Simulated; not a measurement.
**YHSe: energy along a strain**

YHSe, P-6m2, a = 3.841 Å, c = 3.916 Å (as given, not relaxed at this level: 0.2 GPa). The structure is a Materials Project entry; whether it is the stable form wasn't checked. The program: PBE, PAW, 420 eV, Γ-centred 9×9×8 mesh on 3 atoms, Gaussian smearing 0.05 eV; no spin polarisation. Cell vectors (Å): 3.841 0.000 0.000; -1.920 3.326 0.000; 0.000 0.000 3.916. The cell is strained by x per cent times the pattern (1 0 0 0 0 0) in the order xx yy zz yz xz xy (engineering shears), with fractional coordinates held. y is the free energy over the start, V0 = 16.675 Å³/atom.

```tsv
x (%)	y (meV/atom)
-2.00	?
-1.50	2.37
-1.00	1.11
-0.50	0.33
0.00	0.00
0.50	0.12
1.00	0.65
1.50	1.61
1.75	2.23
2.00	2.95
```

Question: Fit y = c1 x + c2 x² + c3 x³ to the other rows, get the stiffness along the pattern, and predict the missing energy.

Answer: Least squares on the rows shown. y = −0.2067 x + 0.8835 x² − 0.02126 x³. The clamped-ion stiffness p·C·p = 2 × 8.835 eV × 160.2 / 16.675 Å³ = 170 GPa, which is C11 in these axes; c1 is there for the stress left in the start, which by itself gives a slope of -0.21 meV/atom per %. At x = -2.00 the fit asked for gives 4.12 meV/atom. The run gave 4.12 meV/atom, the same to the digits shown.

Timing: 10 of the runs behind this (PBE single point; inputs of 3 atoms) took 2.6 to 6.7 s of wall time each (median 4.8 s), on one thread (processor not recorded). The program was a development build.
